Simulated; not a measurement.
# GaSb: moving Sb off its site

GaSb, F-43m, a = 6.132 Å. The program: r2SCAN, PAW, 500 eV, Γ-centred 10×10×10 mesh on 2 atoms, Gaussian smearing 0.05 eV; no spin polarisation.

```
Ga Sb
1.0
     0.00000    3.06615    3.06615
     3.06615    0.00000    3.06615
     3.06615    3.06615    0.00000
Ga Sb
1 1
Direct
  0.00000 0.00000 0.00000
  0.75000 0.75000 0.75000
```

Atom 2 (Sb) moves by x along the unit vector (1.000, 0.000, 0.000), with its periodic images; all else is held. y is the free energy of the cell over the start, F the force along the path summed over the moved atoms. Symmetry makes y even in x.

```tsv
x (Å)	y (meV)	F (eV/Å)
-0.200	159.8	1.57
-0.100	40.5	0.81
0.000	0.0	0.00
0.050	10.1	-0.41
0.125	63.1	-1.00
0.150	?	?
0.175	122.8	-1.38
```

Question: Fit y = c2 x² + c4 x⁴ to the energies of the other rows, give the force constant, and predict energy and force of the missing row.

Answer: Least squares on the rows shown. y = 4064.7 x² − 1752.1 x⁴. The force constant is 2 c2 = 8.13 eV/Å² (for all images moving together, not for a lone atom). With two atoms in a cubic cell this is the optical mode at Γ without the LO field: ω = 521.5 √(2 c2/μ) = 223 cm⁻¹ for μ = 44.34 u. The force −dy/dx at the missing row is -1.20 eV/Å (computed -1.20). At x = 0.150 the fit asked for gives 90.6 meV. The run gave 90.6 meV, the same to the digits shown. Note that the gap is closed there and open in the run one row up.

The Sb sublattice sits in a nearly harmonic well, and the resulting 223 cm⁻¹ lies close to the known transverse optical mode of GaSb. The restoring force comes from the stiff, directional sp³ bonds. Moving along a cube axis shortens two of the four bonds and lengthens the other two, so the odd terms cancel and only a weak quartic softening remains.

The gap closes without a visible kink in the energy. The displacement splits the p-like valence top at Γ and pushes one branch up towards the s-like conduction minimum. Any band overlap probably involves few states near the edges, so it barely affects the total bonding energy. Semilocal functionals tend to underestimate the gap of GaSb, so the real crystal would probably stay gapped to larger displacements, and the closure is no sign of a structural instability. The leading cubic anharmonicity of the zincblende lattice, which couples displacements along all three cube axes, vanishes on this path and can't be judged from the fit.

Timing: 7 of the runs behind this (r2SCAN single point; inputs of 2 atoms) took 7.4 to 23 s of wall time each (median 16 s), on one thread of Intel Xeon 6975P-C (Granite Rapids). Launch command: `dft run input.yaml --threads 1 --pin off --max-ram 2560MiB --backend cpu --events-out ev --progress --plain --runs-dir out`. The hosts were shared, so the times are rough. The program was a development build.
